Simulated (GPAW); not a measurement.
# Ge (Fd-3m) in GPAW: notebook, part 2 of 2

GPAW 26.7.0. The steps go on from the part before.

## Step 5: Equation of state, LDA

The input, run.py:

```python
from ase.eos import EquationOfState
from ase.io import Trajectory, read
from ase.units import GPa
from gpaw import GPAW, PW

atoms = read('Ge.cif')

traj = Trajectory('eos.traj', 'w')
volumes, energies = [], []
for x in [0.94, 0.96, 0.98, 1.0, 1.02, 1.04, 1.06]:
    a = atoms.copy()
    a.set_cell(atoms.cell * x**(1 / 3), scale_atoms=True)
    calc = GPAW(mode=PW(600),
                xc='LDA',
                kpts={'size': (8, 8, 8), 'gamma': True},
                occupations={'name': 'fermi-dirac', 'width': 0.05},
                nbands=11,
                convergence={'density': 1e-05, 'energy': 1e-05},
                maxiter=150,
                txt=f'eos-{x:.2f}.txt')
    a.calc = calc
    energies.append(a.get_potential_energy(force_consistent=True))
    volumes.append(a.get_volume())
    p = -a.get_stress()[:3].mean() / GPa
    calc.write(f'eos-{x:.2f}.gpw')
    traj.write(a)
    print(f'{x:.2f} {volumes[-1]:10.4f} A^3 {energies[-1]:14.6f} eV {p:9.3f} GPa', flush=True)

v0, e0, B = EquationOfState(volumes, energies, eos='birchmurnaghan').fit()
print(f'V0 = {v0:.4f} A^3, E0 = {e0:.6f} eV, B0 = {B / GPa:.2f} GPa')
```

The input, Ge.cif:

```cif
data_Ge
_cell_length_a 4.00068289
_cell_length_b 4.00068289
_cell_length_c 4.00068289
_cell_angle_alpha 60.00000000
_cell_angle_beta 60.00000000
_cell_angle_gamma 60.00000000
_space_group_name_H-M_alt 'P1'
_space_group_name_Hall 'P 1'
_space_group_IT_number 1
loop_
_space_group_symop_operation_xyz
'x,y,z'
loop_
_atom_site_label
_atom_site_type_symbol
_atom_site_symmetry_multiplicity
_atom_site_Wyckoff_symbol
_atom_site_fract_x
_atom_site_fract_y
_atom_site_fract_z
_atom_site_occupancy
Ge1 Ge 1 a 0.7500000000 0.7500000000 0.7500000000 1
Ge2 Ge 1 a 0.5000000000 0.5000000000 0.5000000000 1
```

Potentials or basis: the program's PAW data sets (release 1.2.1) made for this functional, pw.

Run with:

```
> OMP_NUM_THREADS=1 python run.py
```

What it wrote:

```text
__  _  _
 | _ |_)|_||  |
 |__||  | ||/\| - 26.7.0

Input parameters:
  mode=PW(ecut=600.0),
  convergence={'density': 1e-05, 'energy': 1e-05},
  kpts=MonkhorstPack(size=(8, 8, 8), gamma=True),
  maxiter=150,
  nbands=11,
  occupations=Occupations(name='fermi-dirac', width=0.05),
  xc=XC(name='LDA')

Diagonalizing LCAO Hamiltonian
Converting LCAO to pw mode

             Ge
       Ge

Atoms  # Å, Bohr magnetons
|   | symbol |        x |        y |        z |    initial magnetic moments |
|---|--------|----------|----------|----------|-----------------------------|
| 0 |     Ge | 5.878520 | 3.393965 | 2.399896 | ( 0.0000,  0.0000,  0.0000) |
| 1 |     Ge | 3.919013 | 2.262643 | 1.599931 | ( 0.0000,  0.0000,  0.0000) |

Unit cell  # Å
| periodic |        x |        y |        z |  lengths |    angles |
|----------|----------|----------|----------|----------|-----------|
|      yes | 3.919013 | 0.000000 | 0.000000 | 3.919013 | 60.000000 |
|      yes | 1.959507 | 3.393965 | 0.000000 | 3.919013 | 60.000000 |
|      yes | 1.959507 | 1.131322 | 3.199861 | 3.919013 | 60.000000 |

Number of symmetries: 24
Symmetry operations  # r_c * U_cc + t_c -> r_c
|    | kind |            matrix            |
|----|------|------------------------------|
|  0 |  E   |  1, 0, 0,  0, 1, 0,  0, 0, 1 |
|  1 |  σ   |  1, 0, 0,  0, 0, 1,  0, 1, 0 |
|  2 |  σ   |  1, 0,-1,  0, 1,-1,  0, 0,-1 |
|  3 |  C3  |  1, 0,-1,  0, 0,-1,  0, 1,-1 |
|  4 |  C3  |  1,-1, 0,  0,-1, 1,  0,-1, 0 |
|  5 |  σ   |  1,-1, 0,  0,-1, 0,  0,-1, 1 |
|  6 |  σ   |  0, 1, 0,  1, 0, 0,  0, 0, 1 |
|  7 |  C3  |  0, 1, 0,  0, 0, 1,  1, 0, 0 |
|  8 |  C2  |  0, 1,-1,  1, 0,-1,  0, 0,-1 |
|  9 |  S4  |  0, 1,-1,  0, 0,-1,  1, 0,-1 |
[... 103 lines left out ...]
  Fourier metric: weight=20.0, sigma=0.015

occupation numbers:
  Fermi-Dirac:
    width: 0.0500  # eV

poisson solver:
  ecut: 4800.0  # eV

xc functional:
  name: None

convergence criteria:
[... 6 lines left out ...]
|iter     | |      energy | eigst |  dens |
|---------|-|-------------|-------|-------|
|iter:   1| |  -10.478142 | -0.43 |       |
|iter:   2| |  -10.464772 | -2.70 | -0.90 |
|iter:   3| |  -10.359772 | -2.45 | -0.92 |
|iter:   4| |  -10.356543 | -3.46 | -1.57 |
|iter:   5| |  -10.356484 | -5.18 | -2.43 |
|iter:   6| |  -10.356484c| -6.53 | -3.37 |
|iter:   7| |  -10.356484c| -7.89c| -3.80 |
|iter:   8| |  -10.356484c| -8.54c| -5.04c|

Converged in 8 steps
Energy contributions relative to reference atoms: (reference = -114035.635429)

Energy contributions:
  Kinetic:          34.354203
  Coulomb:         -30.375149
  Zero:              0.005046
  External:          0.000000
  Xc:              -14.340388
  Entropy:          -0.000392
  Spinorbit:         0.000000
  ----------------------------
  Free energy:     -10.356680
  Extrapolated:    -10.356484

dipole moment: (5.253376, 3.033038, 2.144682)  # |e|*Ang

Fermi level: 6.474
Eigenvalues  # (at kpt = [0.000, 0.000, 0.000])
| band index |      eig [eV] | occ [0-2] |
|------------|---------------|-----------|
|          0 |        -6.935 |     2.000 |
|          1 |         6.354 |     1.834 |
|          2 |         6.354 |     1.834 |
|          3 |         6.354 |     1.834 |
|          4 |         6.810 |     0.002 |
|          5 |         8.920 |     0.000 |
|          6 |         8.920 |     0.000 |
|          7 |         8.920 |     0.000 |
|          8 |        12.741 |     0.000 |
|          9 |        15.986 |     0.000 |
|         10 |        15.991 |     0.000 |

Gap: 0.268 eV
Transition (v -> c):
  (s=0, k=0, n=3, [0.00, 0.00, 0.00]) -> (s=0, k=28, n=4, [0.50, 0.50, 0.50])
Direct/indirect transitions are different
Direct gap: 0.457 eV
Transition at: (s=0, k=0, n=3, [0.00, 0.00, 0.00])

Stress tensor  # eV/Ang^3
|         x |         y |         z |
|-----------|-----------|-----------|
| -0.024070 |  0.000000 |  0.000000 |
|  0.000000 | -0.024070 |  0.000000 |
|  0.000000 |  0.000000 | -0.024070 |

# Writing to eos-0.94.gpw (mode='')
```

eos-0.96.txt:

```text
SCF iterations
|iter     | |      energy | eigst |  dens |
|---------|-|-------------|-------|-------|
|iter:   1| |  -10.488417 | -0.44 |       |
|iter:   2| |  -10.475949 | -2.70 | -0.90 |
|iter:   3| |  -10.376310 | -2.49 | -0.92 |
|iter:   4| |  -10.373067 | -3.50 | -1.57 |
[... 37 lines left out ...]

Gap: 0.197 eV
Transition (v -> c):
  (s=0, k=0, n=3, [0.00, 0.00, 0.00]) -> (s=0, k=28, n=4, [0.50, 0.50, 0.50])
Direct/indirect transitions are different
Direct gap: 0.254 eV
Transition at: (s=0, k=0, n=3, [0.00, 0.00, 0.00])

Stress tensor  # eV/Ang^3
|         x |         y |         z |
|-----------|-----------|-----------|
| -0.012591 |  0.000000 |  0.000000 |
|  0.000000 | -0.012591 | -0.000000 |
|  0.000000 |  0.000000 | -0.012591 |

# Writing to eos-0.96.gpw (mode='')
```

What came out:

```yaml
Equilibrium_volume: 22.33 Å³/atom
Bulk_modulus: 71 GPa
Pressure_derivative_of_the_bulk_modulus: "4.5 (rough: it moves with the points fitted)"
```

Energy against volume, from the lowest point:
```
volume (Å³/atom)  energy (meV/atom)
          21.281              11.78
          21.733               3.46
          22.186               0.00
          22.639               0.72
          23.092               5.22
          23.545              13.15
          23.997              24.13
```

## Step 6: Equation of state, BLYP+D3(BJ)

Changes to run.py since step 5:

```diff
@@ -1 +1,2 @@
+from ase.calculators.mixing import SumCalculator
 from ase.eos import EquationOfState
@@ -3,5 +4,8 @@
 from ase.units import GPa
-from gpaw import GPAW, PW
+from dftd3.ase import DFTD3
+from gpaw import GPAW, PW, setup_paths
 
-atoms = read('Ge.cif')
+setup_paths.insert(0, '.')
+
+atoms = read('Ge.xyz')
 
@@ -13,3 +17,3 @@
     calc = GPAW(mode=PW(600),
-                xc='LDA',
+                xc='BLYP',
                 kpts={'size': (8, 8, 8), 'gamma': True},
@@ -18,6 +22,7 @@
                 convergence={'density': 1e-05, 'energy': 1e-05},
+                eigensolver='davidson',
                 maxiter=150,
                 txt=f'eos-{x:.2f}.txt')
-    a.calc = calc
-    energies.append(a.get_potential_energy(force_consistent=True))
+    a.calc = SumCalculator([calc, DFTD3(method='blyp', damping='d3bj')])
+    energies.append(a.get_potential_energy())
     volumes.append(a.get_volume())
```

The input, Ge.xyz:

```xyz
2
Lattice="0.0000000000 2.8289100000 2.8289100000 2.8289100000 0.0000000000 2.8289100000 2.8289100000 2.8289100000 0.0000000000" Properties=species:S:1:pos:R:3 pbc="T T T"
Ge     4.2433650000      4.2433650000      4.2433650000
Ge     2.8289100000      2.8289100000      2.8289100000
```

Potentials or basis: PAW data sets generated in the run's folder for this functional, pw.

Run with:

```
> gpaw-setup -f BLYP Ge
> OMP_NUM_THREADS=1 python run.py
```

What it wrote:

```text
__  _  _
 | _ |_)|_||  |
 |__||  | ||/\| - 26.7.0

Input parameters:
  mode=PW(ecut=600.0),
  convergence={'density': 1e-05, 'energy': 1e-05},
  eigensolver=Davidson(niter=2),
  kpts=MonkhorstPack(size=(8, 8, 8), gamma=True),
  maxiter=150,
  nbands=11,
  occupations=Occupations(name='fermi-dirac', width=0.05),
  xc=XC(name='BLYP')

Diagonalizing LCAO Hamiltonian
Converting LCAO to pw mode

           Ge

       Ge

Atoms  # Å, Bohr magnetons
|   | symbol |        x |        y |        z |    initial magnetic moments |
|---|--------|----------|----------|----------|-----------------------------|
| 0 |     Ge | 4.156741 | 4.156741 | 4.156741 | ( 0.0000,  0.0000,  0.0000) |
| 1 |     Ge | 2.771161 | 2.771161 | 2.771161 | ( 0.0000,  0.0000,  0.0000) |

Unit cell  # Å
| periodic |        x |        y |        z |  lengths |    angles |
|----------|----------|----------|----------|----------|-----------|
|      yes | 0.000000 | 2.771161 | 2.771161 | 3.919013 | 60.000000 |
|      yes | 2.771161 | 0.000000 | 2.771161 | 3.919013 | 60.000000 |
|      yes | 2.771161 | 2.771161 | 0.000000 | 3.919013 | 60.000000 |

Number of symmetries: 24
Symmetry operations  # r_c * U_cc + t_c -> r_c
|    | kind |            matrix            |
|----|------|------------------------------|
|  0 |  E   |  1, 0, 0,  0, 1, 0,  0, 0, 1 |
|  1 |  σ   |  1, 0, 0,  0, 0, 1,  0, 1, 0 |
|  2 |  σ   |  1, 0,-1,  0, 1,-1,  0, 0,-1 |
|  3 |  C3  |  1, 0,-1,  0, 0,-1,  0, 1,-1 |
|  4 |  C3  |  1,-1, 0,  0,-1, 1,  0,-1, 0 |
|  5 |  σ   |  1,-1, 0,  0,-1, 0,  0,-1, 1 |
|  6 |  σ   |  0, 1, 0,  1, 0, 0,  0, 0, 1 |
|  7 |  C3  |  0, 1, 0,  0, 0, 1,  1, 0, 0 |
|  8 |  C2  |  0, 1,-1,  1, 0,-1,  0, 0,-1 |
|  9 |  S4  |  0, 1,-1,  0, 0,-1,  1, 0,-1 |
| 10 |  C3  |  0, 0, 1,  1, 0, 0,  0, 1, 0 |
| 11 |  σ   |  0, 0, 1,  0, 1, 0,  1, 0, 0 |
| 12 |  S4  |  0, 0,-1,  1, 0,-1,  0, 1,-1 |
| 13 |  C3  |  0, 0,-1,  0, 1,-1,  1, 0,-1 |
| 14 |  S4  |  0,-1, 1,  1,-1, 0,  0,-1, 0 |
| 15 |  C2  |  0,-1, 1,  0,-1, 0,  1,-1, 0 |
| 16 |  C3  |  0,-1, 0,  1,-1, 0,  0,-1, 1 |
| 17 |  S4  |  0,-1, 0,  0,-1, 1,  1,-1, 0 |
| 18 |  S4  | -1, 1, 0, -1, 0, 1, -1, 0, 0 |
| 19 |  C3  | -1, 1, 0, -1, 0, 0, -1, 0, 1 |
| 20 |  C3  | -1, 0, 1, -1, 1, 0, -1, 0, 0 |
| 21 |  S4  | -1, 0, 1, -1, 0, 0, -1, 1, 0 |
| 22 |  σ   | -1, 0, 0, -1, 1, 0, -1, 0, 1 |
| 23 |  C2  | -1, 0, 0, -1, 0, 1, -1, 1, 0 |

BZ-sampling:
  Number of BZ points: 512
  Number of IBZ points: 29

  Monkhorst-Pack size: [8, 8, 8]
  Monkhorst-Pack shift: [0.0625, 0.0625, 0.0625]

K-points  # in reciprocal-cell coordinates
|     |                                coordinates |     weight |
|-----|--------------------------------------------|------------|
|   0 | (  0.00000000,   0.00000000,   0.00000000) | 0.00195312 |
|   1 | (  0.12500000,   0.12500000,   0.00000000) | 0.01171875 |
|   2 | (  0.12500000,   0.12500000,   0.12500000) | 0.01562500 |
|   3 | (  0.25000000,   0.12500000,   0.12500000) | 0.02343750 |
|   4 | (  0.25000000,   0.25000000,   0.00000000) | 0.01171875 |
|   5 | (  0.25000000,   0.25000000,   0.12500000) | 0.04687500 |
|   6 | (  0.25000000,   0.25000000,   0.25000000) | 0.01562500 |
|   7 | (  0.37500000,   0.25000000,  -0.37500000) | 0.04687500 |
|   8 | (  0.37500000,   0.25000000,   0.12500000) | 0.04687500 |
|   9 | (  0.37500000,   0.25000000,   0.25000000) | 0.04687500 |
| ... |                                            |            |
|  28 | (  0.50000000,   0.50000000,   0.50000000) | 0.00781250 |

Plane wave coefficients: 1433
Cutoff: 600.0 eV

Spin-components: 1 (collinear spins)
Bands:           11
Projectors:      10
Spin-degeneracy: 2
Datatype:        complex128

Parallelization:
  kpt:    1
  domain: 1
  band:   1

Density:
  Valence electrons: 8.0
  Components: 1
  Grid points: [24 24 24]
  Charge: 0.0  # |e|

Potential:
  Grid points: [24 24 24]

species:
  Ge:
    name:    Germanium
    Z:       32.0
    valence: 4
    core:    28
    charge:  0.0  # [|e|]
    compensation charges:
      type: gauss
      rc: 0.32  # [Å]
      lmax: 2
    cutoffs:
      filter: 1.77  # [Å]
      core: 3.42  # [Å]
    projectors
    | kind |    occ | energy [eV] | rcut [Å] |
    |------|--------|-------------|----------|
    |   4s |  2.000 |     -11.662 |    1.005 |
    |   4p |  2.000 |      -3.790 |    1.005 |
    |    s |        |      15.550 |    1.005 |
    |    p |        |      23.421 |    1.005 |
    |    d |        |       0.000 |    1.005 |

    Using partial waves for Ge as LCAO basis

Reference energy: -114217.162707  # eV

eigensolver:
  Davidson
  Converge bands: occupied
  niter=2

density mixing:
  MSR1-Mixer
  Pratt-step length: 0.05
  Maximum mixing coefficient: 0.75
  Old densities: 10
  SVD Regularization: 0.005
  Good broyden scale: 1.0
  Trust region scale: 1.0
  Backstep threshold: 4.0
  History deletion threshold: 6.0
  Fourier metric: weight=20.0, sigma=0.015

occupation numbers:
  Fermi-Dirac:
    width: 0.0500  # eV

poisson solver:
  ecut: 4800.0  # eV

xc functional:
  name: BLYP with 2 nearest neighbor stencil

convergence criteria:
[... 6 lines left out ...]
|iter     | |      energy | eigst |  dens |
|---------|-|-------------|-------|-------|
|iter:   1| |   -7.416269 | -0.34 |       |
|iter:   2| |   -7.408498 | -2.52 | -0.88 |
|iter:   3| |   -7.338139 | -2.37 | -0.90 |
|iter:   4| |   -7.339508 | -3.49 | -1.54 |
|iter:   5| |   -7.339593 | -4.66 | -2.15 |
|iter:   6| |   -7.339596 | -5.85 | -3.33 |
|iter:   7| |   -7.339597c| -6.73 | -3.75 |
|iter:   8| |   -7.339597c| -7.66c| -5.14c|

Converged in 8 steps
Energy contributions relative to reference atoms: (reference = -114217.162707)

Energy contributions:
  Kinetic:          41.653255
  Coulomb:         -36.710375
  Zero:              0.016841
  External:          0.000000
  Xc:              -12.299232
  Entropy:          -0.000170
  Spinorbit:         0.000000
  ----------------------------
  Free energy:      -7.339682
  Extrapolated:     -7.339597

dipole moment: (3.675922, 3.675922, 3.675922)  # |e|*Ang

Fermi level: 7.262
Eigenvalues  # (at kpt = [0.000, 0.000, 0.000])
| band index |      eig [eV] | occ [0-2] |
|------------|---------------|-----------|
|          0 |        -6.171 |     2.000 |
|          1 |         7.086 |     1.942 |
|          2 |         7.086 |     1.942 |
|          3 |         7.086 |     1.942 |
|          4 |         7.532 |     0.009 |
|          5 |         9.706 |     0.000 |
|          6 |         9.706 |     0.000 |
|          7 |         9.706 |     0.000 |
|          8 |        13.986 |     0.000 |
|          9 |        16.796 |     0.000 |
|         10 |        18.112 |     0.000 |

Gap: 0.376 eV
Transition (v -> c):
  (s=0, k=0, n=3, [0.00, 0.00, 0.00]) -> (s=0, k=28, n=4, [0.50, 0.50, 0.50])
Direct/indirect transitions are different
Direct gap: 0.445 eV
Transition at: (s=0, k=0, n=3, [0.00, 0.00, 0.00])

Stress tensor  # eV/Ang^3
|         x |         y |         z |
|-----------|-----------|-----------|
| -0.083581 |  0.000000 | -0.000000 |
|  0.000000 | -0.083581 | -0.000000 |
| -0.000000 | -0.000000 | -0.083581 |

# Writing to eos-0.94.gpw (mode='')
```

What came out:

```yaml
Equilibrium_volume: 23.55 Å³/atom
Bulk_modulus: 57 GPa
Pressure_derivative_of_the_bulk_modulus: 5.3
```

Energy against volume, from the lowest point:
```csv
volume (Å³/atom),energy (meV/atom)
21.281,48.03
21.733,29.40
22.186,15.85
22.639,6.73
23.092,1.60
23.545,0.00
23.997,1.47
```

## Step 7: The runs side by side

```csv
task,level,potentials or basis,spin,eigensolver,band path,band points,spin axis theta (degrees),spin axis phi (degrees),V0 of scaled cells (Å³/atom),B0 (GPa)
equation of state,r4SCAN,"GPAW PAW data sets (gpaw-data 1.2.1), pw",off,-,-,-,-,-,-,-
equation of state,TASK,"GPAW PAW data sets (gpaw-data 1.2.1), pw",off,-,-,-,-,-,-,-
band structure,TPSS,"GPAW PAW data sets (gpaw-data 1.2.1), pw","SOC, no magnetisation",davidson,"GXWKGLUWLK,UX",100,0,0,-,-
equation of state,LDA,"the program's PAW data sets (release 1.2.1) made for this functional, pw",off,-,-,-,-,-,22.33,71
equation of state,BLYP+D3(BJ),"PAW data sets generated in the run's folder for this functional, pw",off,davidson,-,-,-,-,23.55,57
```

Alike in all rows: cell as given; k mesh 8 × 8 × 8; cutoff (eV) 600; smearing fermi-dirac 0.05 eV.

Caveats: the PAW data sets were made with another functional, which shifts forces and pressure a little (some runs); spin-orbit coupling was added after a scalar SCF, so levels and gaps hold it while energy, forces, pressure and moments don't (some runs); this program's spin-orbit splittings come out too wide for heavy elements (some runs).

Absolute energies hang on the potentials; compare differences alone.

## Step 8: Comparison with measurements

Step 4. Against the measured gap of Ge, 0.744 eV (indirect; 0 K; “Temperature-dependent photoluminescence in Ge: experiment and theory”, 2020, arxiv:2003.00143), the calculated 0.10 eV is off by -0.64 eV. 3 values of this kind are on record (0.666 to 0.807 eV); this one was drawn at random among those near their median. The value is that of TPSS, without temperature or zero-point motion.

Step 5. A measured bulk modulus of Ge is 75.8 GPa (quoted in “Sub-monolayer structures of Ag overlayers on Ge(111): experimental observations and first-principles study”, 2019, arxiv:1908.00180); the calculated 71 GPa misses it by -5.7 %. The fit is for a static lattice scaled at fixed shape and fixed fractional positions. The cell as given is a measured one (22.64 Å³/atom); LDA puts the equilibrium volume -1.4 % from it, thermal expansion not counted.

Step 6. Against the measured bulk modulus of Ge, 75.8 GPa (quoted in “Sub-monolayer structures of Ag overlayers on Ge(111): experimental observations and first-principles study”, 2019, arxiv:1908.00180), the calculated 57 GPa is off by -24.6 %. The fit is for a static lattice scaled at fixed shape and fixed fractional positions. The cell as given is a measured one (22.64 Å³/atom); BLYP+D3(BJ) puts the equilibrium volume +4.0 % from it, thermal expansion not counted.
